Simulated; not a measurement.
Input and command of a plane-wave DFT calculation:

```yaml
crystal:
  lattice:
    - [2.95268, 0.0, 0.0]
    - [0.0, 2.95268, 0.0]
    - [0.0, 0.0, 2.95268]
  atoms:
    - { symbol: Mn, position: [0.0, 0.0, 0.0], spin: 3.79 }
    - { symbol: Rh, position: [0.5, 0.5, 0.5], spin: 0.66 }
basis:
  ecutwfc: 420
kpoints:
  mp_grid: { grid: [16, 16, 16] }
hamiltonian:
  xc: pbesol
scf:
  occupations: { method: gaussian, width: 0.15 }
output:
  forces: true
  stress: true
  eigenvalues: true
  populations: true
magnetization:
  spin_polarized: true
```

```bash
dft run input.yaml --threads 1 --pin off --max-ram 2560MiB --backend cpu --events-out ev --progress --plain --runs-dir out
```

Processor: Arm Neoverse V2, 1 thread, on a host shared with other jobs.

**Question.** How long does it run, and how much memory does it take?

**Answer.** About 15 s on 1 thread of Arm Neoverse V2, with other jobs on the host, peak memory 0.43 GiB. It solves 23 bands at 165 k points (the mesh reduced by symmetry) with about 485 plane waves, in 12 SCF iterations.
